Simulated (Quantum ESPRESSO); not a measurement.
# PtRh: equation of state with PBEsol

The system is PtRh.

```
Pt Rh
1.0
     1.37026    0.79112    4.47624
    -1.37026    0.79112    4.47624
     0.00000   -1.58224    4.47624
Pt Rh
1 1
Direct
  0.00000 0.00000 0.00000
  0.50000 0.50000 0.50000
```

The cell comes from a database or a generator and needn't be the stable form of this composition.

```json
{
  "Program": "Quantum ESPRESSO 7.5",
  "Task": "equation of state",
  "Functional": "PBEsol",
  "Potentials or basis": "GBRV 1.5 PBEsol",
  "Cutoff": "612 eV",
  "Density cutoff": "4898 eV",
  "k mesh": "11 × 11 × 11",
  "Occupations": "fermi-dirac, width 0.05 eV",
  "Spin": "no spin polarisation"
}
```

The equilibrium volume is 14.28 Å³/atom and the bulk modulus at fixed shape and positions is 292 GPa. The pressure derivative of the bulk modulus is 5.3.

Energy against volume, from the lowest point:
| volume (Å³/atom) | energy (meV/atom) |
| --- | --- |
| 13.684 | 24.57 |
| 13.975 | 6.11 |
| 14.266 | 0.00 |
| 14.557 | 4.80 |
| 14.848 | 19.18 |
| 15.140 | 41.95 |
| 15.431 | 72.12 |

All runs of the series together: 6.2 min on 2 threads of Intel(R) Xeon(R) Platinum 8488C (Sapphire Rapids), with other jobs on the host.

Caveat: the cell was scaled at fixed shape and fractional positions, which overstates the stiffness of a crystal with free parameters, most of all of layers and chains. Spin-orbit coupling is left out, which matters for the levels of Pt.
